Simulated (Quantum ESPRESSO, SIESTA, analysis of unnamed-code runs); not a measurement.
# V_P in BP (F-43m): how far do the levels depend on the basis and the program? (SIESTA and Quantum ESPRESSO), part 2 of 4

We place the charge-transition levels of V_P in BP (F-43m) with atom-centred orbitals, then repeat the energies at other levels of method to see what holds. Model: a cell of 54 host atoms with 1 P taken out.

SIESTA and Quantum ESPRESSO ; SIESTA numerical-orbital DFT, PBEsol, DZP basis, PseudoDojo 0.4.1 potentials converted to PSML; charged supercells in a uniform background, point-charge correction with alignment at far sites.

So far. Step 2 (Band edges): The gap at this level is 1.15 eV.

## (3) Relaxing each charge state

Level of this step: SIESTA numerical-orbital DFT, PBEsol, DZP basis, PseudoDojo 0.4.1 potentials converted to PSML; relaxation of all atoms of a defect supercell (SIESTA).

Each state starts from the atoms near the defect displaced at random, so that no symmetry of the ideal site is imposed. An odd electron count needs spin polarisation, and the total moment is held fixed to keep the state apart from its neighbours in spin. Basis functions without a nucleus stand at the vacant site, for electrons that may collect there. Charge 0 is shown in full.

The input, defect.fdf:

```
SystemName                      B27P26
SystemLabel                     defect
NumberOfSpecies                 3
NumberOfAtoms                   54
%block ChemicalSpeciesLabel
  1    5 B
  2   15 P
  3  -15 P_ghost
%endblock ChemicalSpeciesLabel
LatticeConstant                 1.0 Ang
%block LatticeVectors
    -0.000009000     6.831351000     6.831351000
     6.831351000    -0.000009000     6.831351000
     6.831351000     6.831351000    -0.000009000
%endblock LatticeVectors
AtomicCoordinatesFormat         Fractional
%block AtomicCoordinatesAndAtomicSpecies
    -0.000001244    -0.000001244    -0.000001244  1
     0.250001226     0.250001226     0.250001226  2
    -0.001826887    -0.005113023     0.336948111  1
     0.251180308     0.245305117     0.581633143  2
     0.002617757     0.003170529     0.660616890  1
     0.244900013     0.253014998     0.914857959  2
    -0.004194785     0.332128388     0.005857337  1
     0.245772904     0.588095799     0.247197011  2
    -0.000001244     0.333332089     0.333332089  1
    -0.006099387     0.336540965     0.667132208  1
     0.253730691     0.577291296     0.918306316  2
     0.003847574     0.665093129    -0.005244001  1
     0.247130975     0.921768910     0.251786162  2
    -0.005212181     0.671800153     0.333214832  1
     0.248432993     0.917578107     0.588666881  2
     0.000217350     0.672037808     0.665994878  1
     0.250001226     0.916667893     0.916667893  2
     0.333332089    -0.000001244    -0.000001244  1
     0.583334559     0.250001226     0.250001226  2
     0.333777877     0.003743330     0.327327280  1
     0.581986664     0.256131858     0.582111908  2
     0.333332089    -0.000001244     0.666665422  1
     0.583334559     0.250001226     0.916667893  2
     0.334011777     0.334528586    -0.005935183  1
     0.580425078     0.587550254     0.252986824  2
     0.332799453     0.329644783     0.339365492  1
     0.584919859     0.577729162     0.587748381  2
     0.329135841     0.339203368     0.666036749  1
     0.583334559     0.583334559     0.916667893  2
     0.333332089     0.666665422    -0.000001244  1
     0.583334559     0.916667893     0.250001226  2
     0.331161763     0.664192074     0.331656359  1
     0.583334559     0.916667893     0.583334559  2
     0.332672297     0.665039783     0.672701038  1
     0.583334559     0.916667893     0.916667893  2
     0.666665422    -0.000001244    -0.000001244  1
     0.916667893     0.250001226     0.250001226  2
     0.666665422    -0.000001244     0.333332089  1
     0.916667893     0.250001226     0.583334559  2
     0.666665422    -0.000001244     0.666665422  1
     0.916667893     0.250001226     0.916667893  2
     0.666665422     0.333332089    -0.000001244  1
     0.916667893     0.583334559     0.250001226  2
     0.661003705     0.332546745     0.336314323  1
     0.920043173     0.580424536     0.579003053  2
     0.662263531     0.331071224     0.668141225  1
     0.917661658     0.578003700     0.921553025  2
     0.666665422     0.666665422    -0.000001244  1
     0.916667893     0.916667893     0.250001226  2
     0.664740596     0.669776592     0.337182035  1
     0.921481392     0.918950811     0.579855288  2
     0.666665422     0.666665422     0.666665422  1
     0.916667893     0.916667893     0.916667893  2
     0.250001226     0.583334559     0.583334559  3
%endblock AtomicCoordinatesAndAtomicSpecies
%block kgrid.MonkhorstPack
    2   0   0  0.50
    0   2   0  0.50
    0   0   2  0.50
%endblock kgrid.MonkhorstPack
XC.Functional                   GGA
XC.Authors                      PBEsol
PAO.BasisSize                   DZP
PAO.EnergyShift                 0.005 Ry
Mesh.Cutoff                     300 Ry
Spin                            polarized
%block DM.InitSpin
    16   0.200
    27   0.200
    28   0.200
    32   0.200
    34   0.200
%endblock DM.InitSpin
Spin.Fix                        true
Spin.Total                      1.0
OccupationFunction              FD
ElectronicTemperature           0.01 eV
MaxSCFIterations                150
SCF.MustConverge                true
SCF.Mixer.Method                Pulay
SCF.Mixer.Weight                0.1
SCF.Mixer.History               10
SCF.DM.Tolerance                3.0e-4
SCF.H.Tolerance                 3.0e-3 eV
WriteForces                     true
Charge.Mulliken                 end
SaveRho                         true
SaveElectrostaticPotential      true
Charge.Hirshfeld                end
Charge.Voronoi                  end
MD.TypeOfRun                    Broyden
MD.Steps                        90
MD.MaxForceTol                  0.04 eV/Ang
MD.MaxDispl                     0.15 Ang
WriteCoorStep                   true
AtomCoorFormatOut               Fractional
%block Geometry.Constraints
  atom [54]
%endblock Geometry.Constraints
```

Run with:

```bash
> OMP_NUM_THREADS=1 siesta defect.fdf > defect.out
```

The log of the run:

```text
Version         : 5.4.2

                           ***********************
                           *  WELCOME TO SIESTA  *
                           ***********************

[...]
reinit: Reading from file defect.fdf

reinit: -----------------------------------------------------------------------
reinit: System Name: B27P26
reinit: -----------------------------------------------------------------------
reinit: System Label: defect
reinit: -----------------------------------------------------------------------

[...]
initatom: Reading input for the pseudopotentials and atomic orbitals ----------
Species number:   1 Atomic number:    5 Label: B
Species number:   2 Atomic number:   15 Label: P
Species number:   3 Atomic number:  -15 Label: P_ghost (floating PAOs)

[... pseudopotential checks and orbital generation ...]

prinput: Basis input

PAO.BasisType split

%block ChemicalSpeciesLabel
    1    5 B                       # Species index, atomic number, species label
    2   15 P                       # Species index, atomic number, species label
    3  -15 P_ghost                 # Species index, atomic number, species label
%endblock ChemicalSpeciesLabel

%block PAO.Basis                 # Define Basis set
# WARNING: This information might be incomplete!
B                     2                    # Species label, number of l-shells
 n=2   0   2                         # n, l, Nzeta
   5.715      3.824
   1.000      1.000
 n=2   1   2 P   1                   # n, l, Nzeta, Polarization, NzetaPol
   7.067      4.748
   1.000      1.000
P                     2                    # Species label, number of l-shells
 n=3   0   2                         # n, l, Nzeta
   5.233      3.525
   1.000      1.000
 n=3   1   2 P   1                   # n, l, Nzeta, Polarization, NzetaPol
   6.628      4.520
   1.000      1.000
P_ghost               2                    # Species label, number of l-shells
 n=3   0   2                         # n, l, Nzeta
   5.233      3.525
   1.000      1.000
 n=3   1   2 P   1                   # n, l, Nzeta, Polarization, NzetaPol
[...]
%endblock PAO.Basis

prinput: ----------------------------------------------------------------------

coor:   Atomic-coordinates input format  =     Fractional

[...]
siesta: System type = bulk

initatomlists: Number of atoms, orbitals, and projectors:     54   702   684

[... echo of the settings ...]

siesta: k-grid: Number of k-points = 4
siesta: k-points from Monkhorst-Pack grid
siesta: k-cutoff (effective) =     9.661 Ang
siesta: k-point supercell and displacements
siesta: k-grid:     2     0     0      0.500
siesta: k-grid:     0     2     0      0.500
siesta: k-grid:     0     0     2      0.500

diag: Algorithm                                     = D&C
diag: Absolute tolerance                            =  0.100E-15
diag: Orthogonalization factor                      =  0.100E-05

superc: Internal auxiliary supercell:     3 x     3 x     3  =      27
superc: Number of atoms, orbitals, and projectors:   1458  18954  18468

siesta: Constraint (1): pos
  [ 54 ]

                     ====================================
                        Begin Broyden opt. move =      0
                     ====================================

[...]
superc: Internal auxiliary supercell:     3 x     3 x     3  =      27
superc: Number of atoms, orbitals, and projectors:   1458  18954  18468

outcell: Unit cell vectors (Ang):
       -0.000009    6.831351    6.831351
        6.831351   -0.000009    6.831351
        6.831351    6.831351   -0.000009

outcell: Cell vector modules (Ang)   :    9.660989    9.660989    9.660989
outcell: Cell angles (23,13,12) (deg):     60.0001     60.0001     60.0001
outcell: Cell volume (Ang**3)        :    637.6034
[...]
Initializing Density Matrix...

[...]
DM filled with atomic data (user-defined):

InitMesh: MESH = 90 x 90 x 90 = 729000
InitMesh: Mesh cutoff (required, used) =   300.000   359.778 Ry

[...]
iscf     Eharris(eV)        E_KS(eV)     FreeEng(eV)     dDmax     Ef_up Ef_dn(eV) dHmax(eV)
   scf:    1    -6910.117756    -7051.439261    -7051.439275  0.923360 -4.844632 -5.436495  2.708791
[...]
scf:    2    -7060.589659    -7056.182240    -7056.182254  0.015392 -4.762982 -5.348946  2.085695
[...]
scf:    3    -7067.172104    -7063.316948    -7063.316962  0.040769 -4.509325 -5.072042  0.566439
[...]
scf:    4    -7063.491034    -7063.457190    -7063.457203  0.011773 -4.462356 -4.984066  0.295529
[...]
scf:    5    -7063.532543    -7063.497020    -7063.497033  0.001748 -4.459402 -4.972461  0.207466
[...]
scf:    6    -7063.568524    -7063.537085    -7063.537098  0.008009 -4.437971 -4.915444  0.062572
[...]
scf:    7    -7063.543283    -7063.540903    -7063.540916  0.000709 -4.441182 -4.909918  0.038464
[...]
scf:    8    -7063.541919    -7063.541472    -7063.541485  0.000500 -4.441234 -4.898851  0.021681
[...]
scf:    9    -7063.541652    -7063.541570    -7063.541583  0.000217 -4.442309 -4.895088  0.008555
[...]
scf:   10    -7063.541656    -7063.541618    -7063.541631  0.000110 -4.443191 -4.892464  0.006462
[...]
spin moment: {S} , |S| = {        0.0        0.0    1.00000 }     1.00000

[...]
scf:    1    -7064.438846    -7064.520284    -7064.520286  0.010689 -4.379463 -4.931058  0.151964
[...]
scf:    2    -7064.408084    -7064.486926    -7064.486928  0.002000 -4.333276 -4.876267  0.503830
[...]
scf:    3    -7064.530303    -7064.522862    -7064.522864  0.001588 -4.369357 -4.917290  0.011564
[...]
scf:    4    -7064.522902    -7064.522886    -7064.522888  0.000057 -4.368591 -4.917370  0.005626
[...]
scf:    5    -7064.522896    -7064.522892    -7064.522894  0.000050 -4.367898 -4.917444  0.001276
     spin moment: {S} , |S| = {        0.0        0.0    1.00000 }     1.00000

SCF Convergence by DM+H criterion
[...]
SCF cycle converged after 5 iterations

[...]
siesta: E_KS(eV) =            -7064.5229

siesta: Atomic forces (eV/Ang):
     1    0.002849   -0.011532   -0.006054
     2    0.008173    0.003120    0.014104
     3   -0.008680    0.007585   -0.003389
     4    0.001243    0.009951   -0.001067
     5    0.007350    0.001919   -0.003563
     6   -0.007405    0.002464    0.004059
     7   -0.000118    0.008100   -0.000582
     8   -0.005151    0.002736   -0.000838
     9   -0.003871    0.003675    0.006419
    10    0.004437    0.005170    0.006329
[...]
50   -0.000195    0.003066    0.001087
    51    0.006319   -0.002161   -0.000411
    52   -0.009840   -0.010285   -0.003450
    53    0.007976   -0.006034   -0.003688
    54    0.000057    0.000325    0.000630
   Tot   -0.001465    0.001754    0.001410
   Max    0.027612
   Res    0.006616    sqrt( Sum f_i^2 / 3N )
   Max    0.027612    constrained

Stress tensor Voigt[x,y,z,yz,xz,xy] (kbar):        6.92        6.75        6.69        1.91        1.99        1.72
[...]
outcoor: Relaxed atomic coordinates (fractional):
   -0.00039655    0.00014410    0.00015070   1       1  B
    0.24905839    0.24995206    0.25011099   2       2  P
   -0.00094422    0.00058963    0.33336892   1       3  B
    0.24825955    0.25358639    0.58245302   2       4  P
   -0.00032925   -0.00005147    0.66702195   1       5  B
    0.24826023    0.25330678    0.91530944   2       6  P
   -0.00106859    0.33351194    0.00024375   1       7  B
    0.24835809    0.58277842    0.25307662   2       8  P
   -0.00093937    0.33353680    0.33354030   1       9  B
   -0.00094499    0.33330974    0.66697612   1      10  B
    0.24896507    0.58260068    0.91570176   2      11  P
   -0.00047401    0.66692676    0.00020221   1      12  B
    0.24839721    0.91570078    0.25288972   2      13  P
   -0.00085374    0.66726262    0.33330933   1      14  B
    0.24912004    0.91571267    0.58271123   2      15  P
   -0.01338528    0.67093662    0.67108642   1      16  B
    0.24956392    0.91681516    0.91658139   2      17  P
    0.33255843    0.00054105    0.00016391   1      18  B
    0.58227794    0.25031255    0.25034801   2      19  P
[...]
0.58050939    0.25360057    0.58308221   2      21  P
[...]
0.66539954    0.33366355    0.33374887   1      44  B
    0.91937806    0.58256596    0.58255437   2      45  P
    0.66599596    0.33349006    0.66724290   1      46  B
    0.91905765    0.58276982    0.91527995   2      47  P
    0.66632847    0.66661752    0.00053009   1      48  B
    0.91614440    0.91696565    0.25010611   2      49  P
    0.66599018    0.66723491    0.33348578   1      50  B
    0.91921876    0.91520436    0.58271073   2      51  P
    0.66675334    0.66680112    0.66682826   1      52  B
    0.91646792    0.91658430    0.91670877   2      53  P
    0.25000123    0.58333456    0.58333456   3      54  P_ghost

[...]
siesta: Final energy (eV):
siesta:  Band Struct. =   -2517.390999
siesta:       Kinetic =    3250.384229
siesta:       Hartree =     524.124935
[...]
siesta:         Exch. =   -2071.662729
siesta:         Corr. =    -282.005301
[...]
siesta:   Exch.-corr. =   -2353.668030
siesta:  Ion-electron =   -4156.620985
siesta:       Ion-ion =   -4328.743041
[...]
siesta:         Total =   -7064.522892
siesta:      Fermi_up =      -4.367898
siesta:      Fermi_dn =      -4.917444

siesta: Stress tensor (static) (eV/Ang**3):
siesta:     0.004318    0.001073    0.001244
siesta:     0.001074    0.004214    0.001192
siesta:     0.001244    0.001192    0.004177

siesta: Cell volume =        637.603445 Ang**3

siesta: Pressure (static):
siesta:                Solid            Molecule  Units
siesta:          -0.00004614         -0.00004527  Ry/Bohr**3
siesta:          -0.00423620         -0.00415690  eV/Ang**3
siesta:          -6.78714375         -6.66008466  kBar

[...]
mulliken: Qtot =      106.000

[...]
mulliken: Qtot =      105.000

Mulliken Atomic Populations:
Atom #   charge [q] valence [e]      Sz [e]  Species
     1    -0.477869    3.477869    0.003060  B
     2     0.476279    4.523721   -0.000681  P
     3    -0.474598    3.474598    0.003683  B
     4     0.499287    4.500713    0.013956  P
     5    -0.475280    3.475280    0.002568  B
     6     0.496281    4.503719    0.014388  P
     7    -0.474585    3.474585    0.003623  B
     8     0.499677    4.500323    0.014113  P
     9    -0.487879    3.487879    0.001730  B
    10    -0.475672    3.475672    0.001796  B
    11     0.500512    4.499488    0.012559  P
    12    -0.475258    3.475258    0.002557  B
    13     0.496627    4.503373    0.014426  P
    14    -0.475753    3.475753    0.001827  B
    15     0.499857    4.500143    0.012542  P
    16    -0.463967    3.463967    0.175029  B
    17     0.479208    4.520792   -0.001986  P
    18    -0.451560    3.451560    0.019480  B
    19     0.476347    4.523653    0.000457  P
[...]
21     0.496097    4.503903    0.014360  P
[...]
44    -0.474470    3.474470    0.003670  B
    45     0.499675    4.500325    0.014037  P
    46    -0.475506    3.475506    0.002556  B
    47     0.496666    4.503334    0.014433  P
    48    -0.451564    3.451564    0.019599  B
    49     0.476531    4.523469    0.000448  P
    50    -0.475315    3.475315    0.002618  B
    51     0.496269    4.503731    0.014352  P
    52    -0.449305    3.449305    0.018322  B
    53     0.476324    4.523676    0.001028  P
    54     4.999737    0.000263    0.003691  P_ghost
 Total     5.000000                1.000000

[...]
Job completed
```

The steps and moves of this run count from the displaced start.

The steps of the relaxation:

| step | energy less that of the first step (eV) | largest force (eV/Å) |
| --- | --- | --- |
| 0 | 0.0000 | 2.0734 |
| 1 | -0.7038 | 0.8351 |
| 2 | -0.8783 | 0.4904 |
| 3 | -0.9211 | 0.3921 |
| 4 | -0.9479 | 0.2990 |
| 5 | -0.9697 | 0.1840 |
| 6 | -0.9797 | 0.0747 |
| 7 | -0.9812 | 0.0344 |

The atoms that moved most (Å):

| atom | dx | dy | dz | length |
| --- | --- | --- | --- | --- |
| B28 | -0.088 | 0.083 | -0.075 | 0.142 |
| B16 | 0.027 | -0.058 | -0.100 | 0.119 |
| B34 | 0.050 | 0.042 | 0.093 | 0.114 |
| B32 | -0.030 | -0.042 | 0.090 | 0.104 |
| P4 | 0.062 | -0.014 | 0.037 | 0.074 |
| P15 | -0.053 | -0.036 | -0.008 | 0.065 |
| P8 | 0.004 | 0.058 | -0.019 | 0.061 |
| P27 | 0.003 | -0.053 | 0.016 | 0.055 |

Neighbours of the ideal centre at the end:

| atom | distance (Å) |
| --- | --- |
| B28 | 2.068 |
| B16 | 2.078 |
| B32 | 2.079 |
| B34 | 2.108 |
| P21 | 3.189 |
| P25 | 3.193 |
| P6 | 3.198 |
| P4 | 3.198 |
| P51 | 3.201 |
| P8 | 3.201 |
| P45 | 3.202 |
| P13 | 3.202 |
| P47 | 3.202 |
| P11 | 3.202 |
| P15 | 3.204 |
| P27 | 3.204 |

Energies on the run's own zero. States near gap, by row:

| spin | k | band | energy (eV) | filled by count |
| --- | --- | --- | --- | --- |
| up | 0 | 102 | -6.718 | 1 |
| up | 0 | 103 | -6.616 | 1 |
| up | 0 | 104 | -5.959 | 1 |
| up | 0 | 105 | -5.958 | 1 |
| up | 0 | 106 | -4.47 | 1 |
| up | 0 | 107 | -4.088 | 0 |
| up | 0 | 108 | -4.083 | 0 |
| up | 0 | 109 | -3.771 | 0 |
| up | 0 | 110 | -3.769 | 0 |
| up | 1 | 102 | -6.764 | 1 |
| up | 1 | 103 | -6.473 | 1 |
| up | 1 | 104 | -6.223 | 1 |
| up | 1 | 105 | -6.142 | 1 |
| up | 1 | 106 | -4.962 | 1 |
| up | 1 | 107 | -4.255 | 0 |
| up | 1 | 108 | -4.14 | 0 |
| up | 1 | 109 | -3.909 | 0 |
| up | 1 | 110 | -3.115 | 0 |
| down | 0 | 101 | -6.7 | 1 |
| down | 0 | 102 | -6.623 | 1 |
| down | 0 | 103 | -6.517 | 1 |
| down | 0 | 104 | -5.932 | 1 |
| down | 0 | 105 | -5.931 | 1 |
| down | 0 | 106 | -4.204 | 0 |
| down | 0 | 107 | -3.92 | 0 |
| down | 0 | 108 | -3.918 | 0 |
| down | 0 | 109 | -3.733 | 0 |
| down | 1 | 101 | -6.843 | 1 |
| down | 1 | 102 | -6.75 | 1 |
| down | 1 | 103 | -6.434 | 1 |
| down | 1 | 104 | -6.202 | 1 |
| down | 1 | 105 | -5.881 | 1 |
| down | 1 | 106 | -4.62 | 0 |
| down | 1 | 107 | -3.982 | 0 |
| down | 1 | 108 | -3.875 | 0 |
| down | 1 | 109 | -3.802 | 0 |

The states that were run, at 2×2×2 shifted by half a step, on 1 MPI rank of Arm Neoverse V2, shared host:

| charge | moment (μB) | outcome | structures computed | largest displacement of a host atom from its site (Å) | lowest empty less highest filled level (eV) |
| --- | --- | --- | --- | --- | --- |
| +1 | 0 | converged | 8 | 0.16 | 0.99 |
| −1 | 0 | converged | 8 | 0.14 | 0.23 |
| 0 | 1 | converged | 8 | 0.14 | -0.15 |
| +2 | 1 | converged | 17 | 0.26 | 0.00 |
| +3 | 0 | converged | 40 | 0.35 | 0.01 |

At charge 0, +2 and +3 filled and empty levels, counted over both spins and all k-points, touch or overlap: the last carrier shares a level or a band, or the held moment keeps an electron of one spin above an empty level of the other.

Against the host's sites the lattice moves most at charge +3 (0.35 Å); the smallest move among the states is 0.14 Å.

(Continued in part 3 of 4.)

[Logs are printed without paths, hosts, clocks, repeated set-up lines and the standing remarks that a program may print on its own settings, such as how far it seeks lower states.]

[Hosts, paths, dates, database ids (printed as entryN), source tags and the programs' standing remarks are cut or masked in the printed files.]

[For some hosts the program warned that the k-mesh of the response run may be too coarse for force constants and the static dielectric constant; such warnings are not shown here.]

[Charge tables in the logs are Mulliken or Hirshfeld populations, whose sizes and signs can differ; where basis functions stand at a vacancy, SIESTA counts their charge against the missing atom's valence.]

[In relaxation paths of CP2K, step 0 can be the structure after the first move, since the trajectory file begins there, and the last row can be the final structure solved once more.]

[This study's Quantum ESPRESSO runs used version 7.5.]
